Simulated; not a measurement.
From the elastic tensor of MnGa$_{4}$ to moduli and sound speeds

Computed with DFT PBE, scalar-relativistic, plane waves, PAW. Plane waves to 420 eV; Γ-centred k mesh 10×10×10; Gaussian smearing of 0.20 eV. Collinear spin, site moments 0.7, 0.0, 0.0, 0.0, 0.0 μB.

The structure is cubic, space group Im-3m (No. 229). Conventional cell: a = 5.598 Å, b = 5.598 Å, c = 5.598 Å, α = 90.00°, β = 90.00°, γ = 90.00°. Mn (site symmetry m-3m) is surrounded by 8 Ga at 2.42 Å. Ga (site symmetry -3m) has 2 Mn at 2.42 Å as nearest neighbours.

In a metal, frequencies and elastic constants depend on the k mesh and the smearing, soft modes and shear constants most.

Relaxed-ion constants (GPa, on the Cartesian axes of the calculation):
```
163.0  54.1  54.1   0.0   0.0   0.0
 54.1 163.0  54.1   0.0   0.0   0.0
 54.1  54.1 163.0   0.0   0.0   0.0
  0.0   0.0   0.0  65.8   0.0   0.0
  0.0   0.0   0.0   0.0  65.8   0.0
  0.0   0.0   0.0   0.0   0.0  65.8
```

Density 6.321 g/cm³; 5 atoms in 87.70 Å³.

The values that follow are for a polycrystal of randomly turned grains, by Hill's mean where one number stands.

With S = C⁻¹: B_V = (C11+C22+C33+2(C12+C13+C23))/9, G_V = (C11+C22+C33−C12−C13−C23+3(C44+C55+C66))/15, 1/B_R = S11+S22+S33+2(S12+S13+S23), 15/G_R = 4(S11+S22+S33−S12−S13−S23)+3(S44+S55+S66); Hill is their mean. Then v_l = √((B+4G/3)/ρ), v_t = √(G/ρ), v_m = [(2/v_t³+1/v_l³)/3]^(−1/3) and Θ = (ħ/k_B)·v_m·(6π²n/V)^(1/3) for n atoms in the volume V; E = 9BG/(3B+G), ν = (3B−2G)/(2(3B+G)) and A^U = 5G_V/G_R + B_V/B_R − 6.

- Bulk modulus, Voigt / Reuss / Hill: 90.4 / 90.4 / 90.4 GPa
- Shear modulus, Voigt / Reuss / Hill: 61.2 / 60.7 / 61.0 GPa
- Young's modulus: 149 GPa
- Poisson ratio: 0.225
- Pugh ratio B/G: 1.48 (under 1.75, the rule of thumb for brittle)
- Universal anisotropy index: 0.04
- Longitudinal and transverse sound speeds: 5212 and 3105 m/s
- Debye temperature from the mean sound speed: 394 K

Whether MnGa4 exists in this form wasn't checked.

Cost: 1 run of about 2.2 core-minutes, on AMD EPYC 9R45 (Zen 5) (shared hosts).

The elastic tensor satisfies the cubic stability criteria for homogeneous strain and describes a moderately stiff, nearly isotropic metal. C44 exceeds C12, a negative Cauchy pressure that points to angular forces beyond simple metallic cohesion, probably from Mn d–Ga p hybridisation. The short Mn–Ga contacts lie along the body diagonals, so the C44 shear changes their lengths to first order while the tetragonal shear does not. This suggests why C44 is somewhat larger than (C11−C12)/2. Every atom also sits on an inversion centre, which homogeneous strain preserves, so no internal displacement can soften either shear. The low Pugh ratio fits this picture but does not establish brittle fracture, which also depends on dislocation mobility and surface energy.

The parallel alignment of the Mn moments disagrees with the known antiferromagnetism of MnGa4. The likely cause is the five-atom cell, whose single Mn cannot host antiparallel order. The constants therefore belong to the ferromagnetic state, and their sensitivity to magnetic order remains open.
